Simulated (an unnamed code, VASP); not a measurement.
# PtSe2: VASP beside the unnamed code

Wanted: the spread between two codes on one cell, functional and k mesh. The cell is taken from a series of runs on this material, whose earlier steps may have relaxed, scaled, displaced or heated it; both programs get it as it stands.

Main program and level: unnamed code; plane waves, with VASP 6.6.1 beside it; PBE.

## (1) Set-up

The cell holds 3 atoms: 2 Se and 1 Pt. Cell: a = 3.724 Å, b = 3.724 Å, c = 17.531 Å, α = 90.0°, β = 90.0°, γ = 120.0°. It derives from PtSe2 (Sudovikovite). As first built, before any earlier steps moved the atoms or strained the cell (in the runner's words): kind sheets cut from a layered crystal; sheets 1. Vacuum lies along c.

Coordinates:

```
Se Pt
1.0
     3.72400    0.00000    0.00000
    -1.86200    3.22508    0.00000
     0.00000    0.00000   17.53100
Se Pt
2 1
Direct
  0.33333 0.66667 0.57487
  0.66667 0.33333 0.42513
  0.00000 0.00000 0.50000
```

## (2) VASP: single point, PBE

A single point takes one fixed geometry, so differences don't come from the geometry; what else differs is listed under the comparison.

Lines of VASP's logs that name or quote its potential files are left out.

File INCAR:

```
SYSTEM = PtSe2
PREC = Accurate
ENCUT = 400
EDIFF = 1E-06
NELM = 120
ISMEAR = -1
SIGMA = 0.02
LREAL = .FALSE.
ALGO = Normal
GGA = PE
NBANDS = 17
LASPH = .TRUE.
LORBIT = 11
LWAVE = .FALSE.
LCHARG = .FALSE.
ISIF = 2
GGA_COMPAT = .FALSE.
EFERMI = MIDGAP
```

File POSCAR:

```
PtSe2
1.0
    3.7240000002      0.0000000000      0.0000000000
   -1.8620000001      3.2250786038      0.0000000000
    0.0000000000      0.0000000000     17.5310000000
Se Pt
2 1
Direct
    0.3333333333      0.6666666667      0.5748669737
    0.6666666667      0.3333333333      0.4251330263
    0.0000000000      0.0000000000      0.5000000000
```

File KPOINTS:

```
Automatic mesh
0
Gamma
12 12 1
0 0 0
```

The projector-augmented-wave data sets are Se and Pt (PBE family, release 64).

The run is started by

```
mpirun -np 1 vasp_std
```

Numbers of over 12 decimals in the logs are rounded to 6 here.

Log:

```text
[banner, memory and clock lines left out]
running    1 mpi-ranks, on    1 nodes
 distrk:  each k-point on    1 cores,    1 groups
 distr:  one band on    1 cores,    1 groups

 POSCAR found type information on POSCAR SePt
 POSCAR found :  2 types and       3 ions
 LDA part: xc-table for (Slater+PW92), standard interpolation
 POSCAR, INCAR and KPOINTS ok, starting setup
 FFT: planning ... GRIDC
 FFT: planning ... GRID_SOFT
 FFT: planning ... GRID
 WAVECAR not read
 entering main loop
       N       E                     dE             d eps       ncg     rms          rms(c)
DAV:   1     0.141746548475E+03    0.14175E+03   -0.70137E+03   646   0.799E+02
DAV:   2    -0.303421315599E+01   -0.14478E+03   -0.13879E+03   915   0.164E+02
DAV:   3    -0.149473940126E+02   -0.11913E+02   -0.11847E+02   771   0.576E+01
DAV:   4    -0.151411334971E+02   -0.19374E+00   -0.19350E+00   833   0.819E+00
DAV:   5    -0.151443382414E+02   -0.32047E-02   -0.32045E-02   837   0.103E+00    0.122E+01
DAV:   6    -0.145008906883E+02    0.64345E+00   -0.47850E+00   726   0.200E+01    0.681E+00
DAV:   7    -0.143358757407E+02    0.16501E+00   -0.13063E+00   679   0.110E+01    0.320E+00
DAV:   8    -0.142949473771E+02    0.40928E-01   -0.94040E-02   819   0.291E+00    0.721E-01
DAV:   9    -0.142915564420E+02    0.33909E-02   -0.23073E-02   803   0.128E+00    0.206E-01
DAV:  10    -0.142917118382E+02   -0.15540E-03   -0.14093E-03   861   0.260E-01    0.152E-01
DAV:  11    -0.142918818207E+02   -0.16998E-03   -0.18975E-04   820   0.126E-01    0.747E-02
DAV:  12    -0.142918386661E+02    0.43155E-04   -0.26576E-04   825   0.152E-01    0.258E-02
DAV:  13    -0.142918446868E+02   -0.60207E-05   -0.17893E-05   741   0.252E-02    0.110E-02
DAV:  14    -0.142918759949E+02   -0.31308E-04   -0.43048E-05   740   0.290E-02    0.246E-02
DAV:  15    -0.142918774189E+02   -0.14239E-05   -0.67300E-06   791   0.131E-02    0.611E-03
DAV:  16    -0.142918876416E+02   -0.10223E-04   -0.16676E-06   595   0.530E-03    0.672E-03
DAV:  17    -0.142918934675E+02   -0.58259E-05   -0.12377E-06   639   0.846E-03    0.186E-03
DAV:  18    -0.142919010828E+02   -0.76153E-05   -0.86717E-07   643   0.451E-03    0.262E-03
DAV:  19    -0.142919033008E+02   -0.22180E-05   -0.69261E-08   689   0.170E-03    0.161E-03
DAV:  20    -0.142919075380E+02   -0.42372E-05   -0.21267E-07   593   0.195E-03    0.897E-04
DAV:  21    -0.142919082384E+02   -0.70034E-06   -0.12619E-08   674   0.695E-04
   1 F= -.14291908E+02 E0= -.14291908E+02  d E =-.113076E-15
```

OUTCAR, selected parts (step 2):

```text
ion  position               nearest neighbor table
   1  0.333  0.667  0.575-   3 2.52   3 2.52   3 2.52
   2  0.667  0.333  0.425-   3 2.52   3 2.52   3 2.52
   3  0.000  0.000  0.500-   1 2.52   2 2.52   1 2.52   2 2.52   2 2.52   1 2.52

  LATTYP: Found a hexagonal cell.
 ALAT       =     3.7240000002
 C/A-ratio  =     4.7075725024

 Subroutine GETGRP returns: Found 12 space group operations
 (whereof 12 operations were pure point group operations)

The static configuration has the point symmetry D_3d.

 Found     19 irreducible k-points:

   k-points           NKPTS =     19   k-points in BZ     NKDIM =     19   number of bands    NBANDS=     17

   dimension x,y,z NGX =    24 NGY =   24 NGZ =  120
   dimension x,y,z NGXF=    48 NGYF=   48 NGZF=  240

   ENCUT  =  400.0 eV  29.40 Ry    5.42 a.u.   6.07  6.07 28.59*2*pi/ulx,y,z

   NELECT =      22.0000    total number of electrons

 k-points in reciprocal lattice and weights: Automatic mesh
   0.00000000  0.00000000  0.00000000       0.007
   0.08333333  0.00000000  0.00000000       0.042
   0.16666667  0.00000000  0.00000000       0.042
   0.25000000  0.00000000  0.00000000       0.042
   0.33333333  0.00000000  0.00000000       0.042
   0.41666667  0.00000000  0.00000000       0.042
   0.50000000  0.00000000  0.00000000       0.021
   0.08333333  0.08333333  0.00000000       0.042
   0.16666667  0.08333333  0.00000000       0.083
[...]
0.33333333  0.25000000  0.00000000       0.083
   0.33333333  0.33333333  0.00000000       0.014

 average (electrostatic) potential at core
       1 -60.5526       2 -60.5526       3 -76.5991

 E-fermi :  -1.7894

 k-point     1 :       0.0000    0.0000    0.0000
  band No.  band energies     occupation
    ...
      7      -5.3276      2.00000
      8      -3.7260      2.00000
      9      -3.0970      2.00000
     10      -2.4876      2.00000
     11      -2.4876      2.00000
     12       0.4889      0.00000
     13       0.4889      0.00000
     14       2.0347      0.00000
     15       2.8026      0.00000
     16       3.1628      0.00000
    ...

 k-point     2 :       0.0833    0.0000    0.0000
  band No.  band energies     occupation
    ...
      7      -5.3825      2.00000
      8      -3.9750      2.00000
      9      -2.9660      2.00000
     10      -2.5364      2.00000
     11      -2.4850      2.00000
     12      -0.0055      0.00000
     13       0.3757      0.00000
     14       2.2901      0.00000
     15       2.9525      0.00000
     16       3.4639      0.00000
    ...

 k-point     3 :       0.1667    0.0000    0.0000
  band No.  band energies     occupation
    ...
      7      -5.4951      2.00000
      8      -4.4326      2.00000
      9      -2.7180      2.00000
     10      -2.6591      2.00000
     11      -2.5590      2.00000
     12      -0.8328      0.00000
     13       0.1717      0.00000
     14       2.8248      0.00000
     15       3.2373      0.00000
     16       3.7768      0.00000
    ...

  Total        0.6327750      0.6327750      0.2427060      0.0000000     -0.0000000      0.0000000
  in kB        4.8150770      4.8150770      1.8468623      0.0000000     -0.0000000      0.0000000
  external PRESSURE =       3.8256721 kB  Pullay stress =       0.0000000 kB

  energy-cutoff  :      400.00
  volume of cell :      210.55
      direct lattice vectors                 reciprocal lattice vectors
     3.724000000  0.000000000  0.000000000     0.268528464  0.155034981  0.000000000
    -1.862000000  3.225078604  0.000000000     0.000000000  0.310069962  0.000000000
     0.000000000  0.000000000 17.531000000     0.000000000  0.000000000  0.057041812

 POSITION                                       TOTAL-FORCE (eV/Angst)
 -----------------------------------------------------------------------------------
     -0.00000      2.15005     10.07799         0.000000     -0.000000      0.102648
      1.86200      1.07503      7.45301        -0.000000      0.000000     -0.102648
      0.00000      0.00000      8.76550        -0.000000      0.000000      0.000000
 -----------------------------------------------------------------------------------
    total drift:                               -0.000000     -0.000000      0.000000

  FREE ENERGIE OF THE ION-ELECTRON SYSTEM (eV)
  ---------------------------------------------------
  free  energy   TOTEN  =       -14.2919082384 eV

  energy  without entropy=      -14.2919082384  energy(sigma->0) =      -14.29190824

 total charge
# of ion       s       p       d       tot
------------------------------------------
    1        1.477   2.248   0.056   3.781
    2        1.477   2.248   0.056   3.781
    3        0.675   0.696   7.993   9.365
--------------------------------------------------
tot          3.629   5.192   8.106  16.927

[... 3 further parts left out ...]
```

## (3) the unnamed code: single point, PBE

The unnamed code runs on its default PAW (the set named soft_2) files.

The same cell, functional, mesh and smearing now go to the unnamed code, which takes its cutoff from its data sets.

File input.yaml:

```yaml
crystal:
  lattice:
    - [3.7240000002, 0.0, 0.0]
    - [-1.8620000001, 3.2250786038, 0.0]
    - [0.0, 0.0, 17.531]
  atoms:
    - { symbol: Se, position: [0.3333333333, 0.6666666667, 0.5748669737] }
    - { symbol: Pt, position: [0.0, 0.0, 0.5] }
    - { symbol: Se, position: [0.6666666667, 0.3333333333, 0.4251330263] }
kpoints:
  mp_grid: { grid: [12, 12, 1] }
scf:
  occupations: { method: fermi_dirac, width: 0.02 }
  n_extra_bands: 8
hamiltonian:
  xc: pbe
  pseudopotentials: { kind: paw }
output:
  forces: true
  write_potential: true
  volumetric_format: []
  efg: { contact_densities: true }
  dos:
    projected: true
    de: 0.05
    e_range: [-30, 12]
    method: { smearing: { sigma: 0.12, scheme: gaussian } }
  eigenstates:
    kpoints:
      - [0.33333333, 0.33333333, 0.0]
      - [0.31666667, 0.31666667, 0.0]
      - [0.3, 0.3, 0.0]
      - [0.28333333, 0.28333333, 0.0]
      - [0.26666667, 0.26666667, 0.0]
      - [0.25, 0.25, 0.0]
      - [0.23333333, 0.23333333, 0.0]
      - [0.21666667, 0.21666667, 0.0]
      - [0.2, 0.2, 0.0]
      - [0.18333333, 0.18333333, 0.0]
      - [0.16666667, 0.16666667, 0.0]
      - [0.15, 0.15, 0.0]
      - [0.13333333, 0.13333333, 0.0]
      - [0.11666667, 0.11666667, 0.0]
      - [0.1, 0.1, 0.0]
      - [0.08333333, 0.08333333, 0.0]
      - [0.06666667, 0.06666667, 0.0]
      - [0.05, 0.05, 0.0]
      - [0.03333333, 0.03333333, 0.0]
      - [0.01666667, 0.01666667, 0.0]
      - [0.0, 0.0, 0.0]
      - [0.02777778, 0.0, 0.0]
      - [0.05555556, 0.0, 0.0]
      - [0.08333333, 0.0, 0.0]
      - [0.11111111, 0.0, 0.0]
      - [0.13888889, 0.0, 0.0]
      - [0.16666667, 0.0, 0.0]
      - [0.19444444, 0.0, 0.0]
      - [0.22222222, 0.0, 0.0]
      - [0.25, 0.0, 0.0]
      - [0.27777778, 0.0, 0.0]
      - [0.30555556, 0.0, 0.0]
      - [0.33333333, 0.0, 0.0]
      - [0.36111111, 0.0, 0.0]
      - [0.38888889, 0.0, 0.0]
      - [0.41666667, 0.0, 0.0]
      - [0.44444444, 0.0, 0.0]
      - [0.47222222, 0.0, 0.0]
      - [0.5, 0.0, 0.0]
      - [0.48333333, 0.03333333, 0.0]
      - [0.46666667, 0.06666667, 0.0]
      - [0.45, 0.1, 0.0]
      - [0.43333333, 0.13333333, 0.0]
      - [0.41666667, 0.16666667, 0.0]
      - [0.4, 0.2, 0.0]
      - [0.38333333, 0.23333333, 0.0]
      - [0.36666667, 0.26666667, 0.0]
      - [0.35, 0.3, 0.0]
    e_range: [-8.0, 6.0]
    unfold:
      supercell_matrix: [[1, 0, 0], [0, 1, 0], [0, 0, 1]]
      layers:
        axis: 3
        edges: [0.199646, 0.399293, 0.413553, 0.586447, 0.600707, 0.800354]
```

The run is started by

```
dft run input.yaml --threads 2 --pin off --max-ram 4096MiB --backend cpu --events-out ev --progress --plain --runs-dir out
```

Log:

```text
scf.n_extra_bands = 8 over 25 filled bands (N_el = 50.0): the run solves 33 bands
Pt: output.efg is read without spin–orbit coupling, which moves field gradients at and beside such atoms by some per cent and up to a factor of two; PAW files take it under magnetization.noncollinear and magnetization.spin_orbit
Engine: dft, aarch64-unknown-linux-gnu
Pseudopotentials: kind: paw
Pseudopotential: Se, paw, valence charge 16, recommended cutoff 420 eV (normal), Se.paw
Pseudopotential: Pt, paw, valence charge 18, recommended cutoff 420 eV (normal), Pt.paw
Functional definition: PBE
  parameter kappa = 0.804
  parameter beta = 0.066725
  exchange = pbe_x(kappa = kappa, mu = beta*pi^2/3)
  correlation = pbe_c(beta = beta)
Crystal: 3 atoms, lattice volume = 210.551 Å³
Basis set: ecut = 420 eV, 4127 PW (Γ), exchange–correlation on 50×50×240 points (8 copies of the dense FFT grid, shifted against one another)
Bands: 33, of which v1, the nominal top of the filled ones, is band 25 counted from 1 (24 counted from 0)
Symmetry: 12 space group operations
Space group: P-3m1 (ITA 164), of the structure as read, at distance tolerance 5.9e-5 Å
k-points: 19 of 144
Non-local potential: Se, projectors of the file, l = 0: 2, l = 1: 2, l = 2: 3, l = 3: 1
Non-local potential: Pt, projectors of the file, l = 0: 3, l = 1: 2, l = 2: 2, l = 3: 1
PAW form: soft (Blöchl's): semilocal exchange-correlation on the pseudo side does not see the compensation charge
PAW one-centre angular grid: Se, 590 points (default); XC on 64 Gauss nodes
PAW one-centre angular grid: Pt, 590 points (default); XC on 64 Gauss nodes
Initial density: superposition of atomic densities (neutral atoms: chi_scale 0, normalization atom), corrected by the library's trained network
Initial wavefunctions: pseudopotential atomic-orbital guess
Functional: x = pbe(κ = 0.804, μ = 0.219515), c = pbe(β = 0.066725)
SCF iter   1: F=—  HF=-23462.356594 eV  |F-HF|=—  |Δ(HF+E_count)|=         —  Δρ=1.74e-3  dr2=6.78e-3  ethr=1.77e-3  ⟨swp⟩=8.2  Hψ=2966  notcnv=0  defer=1
preconditioner: auto → Resta (q_TF=auto, 2.147 Å⁻¹)  ε∞=2.3  [insulator: Δε(μ)=1.407 eV  Ē_g=10.639 eV  σ=0.020 eV  W_gap=1.00  n_scr=40 (ndim 8)  ℏωp=12.0 eV  f_vac=0.671  D(μ)=0.00/eV (n_scr^D=0)  ε∞_Penn≈2.3  vacuum switching on, ρ_ref=8.2e-3 e/Å³]
SCF iter   2: F=—  HF=-23462.356361 eV  |F-HF|=—  |Δ(HF+E_count)|=   2.33e-4  Δρ=1.04e-3  dr2=3.86e-3  ethr=1.36e-5  ⟨swp⟩=2.4  Hψ=1121  notcnv=0  defer=52
SCF iter   3: F=—  HF=-23462.355889 eV  |F-HF|=—  |Δ(HF+E_count)|=   4.72e-4  Δρ=5.16e-4  dr2=3.42e-4  ethr=7.72e-6  ⟨swp⟩=2.0  Hψ=811  notcnv=0  defer=52
SCF iter   4: F=—  HF=-23462.356056 eV  |F-HF|=—  |Δ(HF+E_count)|=   1.68e-4  Δρ=9.00e-5  dr2=1.95e-5  ethr=6.84e-7  ⟨swp⟩=2.7  Hψ=914  notcnv=0  defer=52
SCF iter   5: F=—  HF=-23462.356057 eV  |F-HF|=—  |Δ(HF+E_count)|=   9.05e-7  Δρ=3.68e-5  dr2=3.09e-6  ethr=3.89e-8  ⟨swp⟩=2.0  Hψ=818  notcnv=0  defer=52
SCF iter   6: F=—  HF=-23462.356058 eV  |F-HF|=—  |Δ(HF+E_count)|=   1.17e-6  Δρ=6.93e-6  dr2=1.21e-7  ethr=6.17e-9  ⟨swp⟩=2.0  Hψ=803  notcnv=0  defer=52
SCF iter   7: F=-23462.356059 eV  HF=-23462.356059 eV  |F-HF|=4.24e-9  |Δ(HF+E_count)|=   4.66e-8  Δρ=1.60e-6  dr2=7.38e-9  ethr=2.00e-10  ⟨swp⟩=18.1  Hψ=4956  notcnv=0
SCF 1 converged in 7 iterations: F = -23462.356059 eV  dr2 = 7.38e-9
  greatest PAW one-centre occupation: 1.000 electrons in one spin orbital (limit 2), on the Pt atom at site 1 (counted from 0), in its partial waves of l = 0
NSCF: frozen V_eff on 48 k-points
WARN: The output density's exchange-correlation potential varies sharply where the density is thin. Do not read a vacuum level from v_tot or v_xc, or from such a field of the output density. On a cell that repeats whose density bears no net charge and no dipole along the vacuum's axis use v_es (v_loc + v_h of the components); under efield.dipole_correction with no amplitude use v_es + v_field, which holds any externa [...]
SCF converged after 7 iterations
Free energy (F): -23462.356059 eV
Harris-Foulkes:  -23462.356059 eV  (|F-HF|=4.24e-9)
Internal energy: -23462.356059 eV  (E = F + TS)
E sigma→0 (E₀):  -23462.356059 eV
Fermi energy:    0.178549 eV
--- Per-component energies (eV) ---
  E_band       = -1588.918424
  E_kinetic    = 873.115508
  E_local      = -39401.216174  (includes V_loc(G=0)·N_el)
  E_nonlocal   = -990.941864
  E_hartree    = 19140.822562
  E_xc         = -469.713483
  E_vxc        = -498.522438  (∫ρ·V_xc dr)
  E_paw        = -13277.705972  (= ΣΔE_a)
  E_vpaw       = 147.013029  (= ΣTr[D̂ρ^β])
  E_aug_tail   = -0.000990  (compensation charges beyond the density's cutoff)
  E_ewald      = 10663.284355
  E_smearing   = -0.000000  (= −TS)
  E_closure    = 0.000000  (closes the sum)
  Σ components = -23462.356059   (vs F -23462.356059, Δ=0.00e0)
--- Forces (eV/Å), atoms counted from 1 ---
  atom   1  Se    -0.00000000     0.00000000     0.10331608
  atom   2  Pt     0.00000000     0.00000000     0.00000000
  atom   3  Se    -0.00000000    -0.00000000    -0.10331608
  max |Σ_I F_I| component: 2.78e-17 eV/Å
--- PAW observables at the nuclei: V_zz in 10²¹ V/m², potentials from the cell's mean, atoms counted from 1 ---
  atom   1  Se V_zz =    -9.507442   η = 0.0000   by run symmetry: allowed
            electrostatic potential = -4700.994252 V   contact ρ = 262890.176061 e/Å³
  atom   2  Pt V_zz =    +7.831139   η = 0.0000   by run symmetry: allowed
            electrostatic potential = -16100.365708 V   contact ρ = 12084548.636058 e/Å³
  atom   3  Se V_zz =    -9.507442   η = 0.0000   by run symmetry: allowed
            electrostatic potential = -4700.994252 V   contact ρ = 262890.176061 e/Å³
--- Band table (eV; the first three rows and the last of 19) ---
  k-point 0: bands = [... 21 lower, -1.7661, -1.1366, -0.5304, -0.5304, 2.4523, 2.4523, 3.9928, 4.7609, ... 4 higher]
  k-point 1: bands = [... 21 lower, -2.0157, -1.0058, -0.5774, -0.5273, 1.9580, 2.3392, 4.2476, 4.9069, ... 4 higher]
  k-point 2: bands = [... 21 lower, -2.4726, -0.7576, -0.6998, -0.6001, 1.1327, 2.1352, 4.7822, 5.1903, ... 4 higher]
  k-point 18: bands = [... 21 lower, -3.0381, -2.7665, -1.4902, -1.4902, 1.2813, 1.2813, 5.5774, 7.6312, ... 4 higher]
```

Elapsed: 10 s, on 2 threads of Arm Neoverse V1, shared host; peak memory 0.56 GiB.

## (4) Differences

Known differences besides the potentials themselves: the data sets hold 50 valence electrons in the unnamed code (on its default PAW (the set named soft_2) files) and 22 in VASP; the cutoff is 420 eV in the unnamed code and 400 eV in VASP. Total energies have different zeros and are not compared.

Compared:

```
              quantity  unnamed  VASP  difference
gap on the k mesh (eV)   1.402  1.391      +0.011
```

Forces (eV/Å; atoms numbered as in POSCAR):

```
atom       unnamed x, y, z          VASP x, y, z
 Se1   0.000, 0.000, 0.103   0.000, 0.000, 0.103
 Se2  0.000, 0.000, -0.103  0.000, 0.000, -0.103
 Pt3   0.000, 0.000, 0.000   0.000, 0.000, 0.000
```

The forces differ by 0.3 meV/Å r.m.s., which is 0.6 % of the r.m.s. force of 0.048 eV/Å (both taken over all components). A gap on the mesh is an upper bound, since the band edges may lie between its points; neither run holds spin-orbit coupling, which can move the band edges of a compound of Pt. Where the cell holds vacuum, a pressure given here is an average over it and none of the material.

## (5) What came out

| Property | Result |
| --- | --- |
| r.m.s. force difference (single point, PBE) | 0.31 meV/Å |

In words: The r.m.s. force difference is 0.31 meV/Å (single point, PBE), within the 12 meV/Å picked in this series as the mark of a large difference. The data sets hold unlike numbers of valence electrons (50 in the unnamed code and 22 in VASP), so part of the differences may come from the potentials. Such differences can come from data sets, numerical settings and the points named under the comparisons, not from the functional's error against experiment.

[Lines on the potential files, build, host, timing and source positions are cut from VASP's logs without a mark.]

[Logs are printed without paths, hosts, clocks, repeated set-up lines and the standing remarks that a program may print on its own settings, such as how far it seeks lower states.]

[Hosts, paths, dates, database ids (printed as entryN), source tags and the programs' standing remarks are cut or masked in the printed files.]

[VASP runs that did not converge can be left out without a line of their own.]
